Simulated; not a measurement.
# SrZrS3: the cost of one run

Program: an electronic-structure code. Level of theory: DFT PBEsol, scalar-relativistic, plane waves, PAW, and further levels as typed in the inputs. These are calculated values, not measurements.

## Step 1: Starting point

Symmetry: Pnma, No. 62, orthorhombic system. Conventional cell: a = 7.159 Å, b = 9.805 Å, c = 6.762 Å, α = 90.00°, β = 90.00°, γ = 90.00°. Sr (site symmetry m) has 8 S at 2.97 to 3.40 Å as nearest neighbours. Zr (site symmetry -1) has 6 S at 2.54 to 2.58 Å as nearest neighbours. Around S (site symmetry m) lie 2 Zr at 2.54 Å and 2 Sr at 2.97 to 2.98 Å. S (site symmetry 1) is surrounded by 2 Zr at 2.56 to 2.58 Å and 3 Sr at 3.01 to 3.40 Å.

As a file:

```xyz
20
Lattice="7.1588 0.0000 0.0000 0.0000 9.8048 0.0000 0.0000 0.0000 6.7619" Properties=species:S:1:pos:R:3 pbc="T T T"
Sr    0.5726    2.4512    3.2120
Sr    3.0068    7.3536    6.5929
Sr    4.1519    2.4512    0.1690
Sr    6.5862    7.3536    3.5499
Zr    0.0000    0.0000    0.0000
Zr    3.5794    0.0000    3.3809
Zr    3.5794    4.9024    3.3809
Zr    0.0000    4.9024    0.0000
S     3.7211    7.3536    2.7178
S     7.0170    2.4512    6.0987
S     0.1417    7.3536    0.6631
S     3.4376    2.4512    4.0441
S     2.1697    0.4932    1.3001
S     1.4097    9.3116    4.6810
S     5.7490    4.4092    2.0808
S     4.9891    5.3956    5.4618
S     2.1697    4.4092    1.3001
S     1.4097    5.3956    4.6810
S     5.7490    0.4932    2.0808
S     4.9891    9.3116    5.4618
```

The structure rests on an entry of the Materials Project (structure only); cell or positions may have been set otherwise for this series.

## Step 2: Relaxing cell and atoms: SrZrS3, no spin

The input, input.yaml:

```yaml
crystal:
  lattice:
    - [7.15875562, 0.0, 0.0]
    - [0.0, 9.80481376, 0.0]
    - [0.0, 0.0, 6.76185335]
  atoms:
    - { symbol: Sr, position: [0.07998198, 0.25, 0.47501398] }
    - { symbol: Sr, position: [0.42001802, 0.75, 0.97501398] }
    - { symbol: Sr, position: [0.57998198, 0.25, 0.02498602] }
    - { symbol: Sr, position: [0.92001802, 0.75, 0.52498602] }
    - { symbol: Zr, position: [0.0, 0.0, 0.0] }
    - { symbol: Zr, position: [0.5, 0.0, 0.5] }
    - { symbol: Zr, position: [0.5, 0.5, 0.5] }
    - { symbol: Zr, position: [0.0, 0.5, 0.0] }
    - { symbol: S, position: [0.51979829, 0.75, 0.40192965] }
    - { symbol: S, position: [0.98020171, 0.25, 0.90192965] }
    - { symbol: S, position: [0.01979829, 0.75, 0.09807035] }
    - { symbol: S, position: [0.48020171, 0.25, 0.59807035] }
    - { symbol: S, position: [0.30307828, 0.05029966, 0.19226778] }
    - { symbol: S, position: [0.19692172, 0.94970034, 0.69226778] }
    - { symbol: S, position: [0.80307828, 0.44970034, 0.30773222] }
    - { symbol: S, position: [0.69692172, 0.55029966, 0.80773222] }
    - { symbol: S, position: [0.30307828, 0.44970034, 0.19226778] }
    - { symbol: S, position: [0.19692172, 0.55029966, 0.69226778] }
    - { symbol: S, position: [0.80307828, 0.05029966, 0.30773222] }
    - { symbol: S, position: [0.69692172, 0.94970034, 0.80773222] }
scf:
  occupations: { method: fixed }
output:
  forces: true
  stress: true
  eigenvalues: true
  write_density: true
  write_potential: true
  elf: true
  volumetric_format: npy
kpoints:
  mp_grid: { grid: [4, 4, 4] }
hamiltonian:
  xc: pbesol
relax:
  f_tol: 0.005
  max_steps: 60
  cell: { stress_tol: 0.03 }
```

Run with:

```bash
$ dft run input.yaml --threads 8 --pin off --max-ram 16384MiB --backend cpu --events-out ev --progress --plain --runs-dir out
```

**Question.** How long does this run take on 8 threads of Intel Xeon 6975P-C (Granite Rapids), shared host, and how much memory does it need?

About 67 s, with a peak of 2.9 GiB.
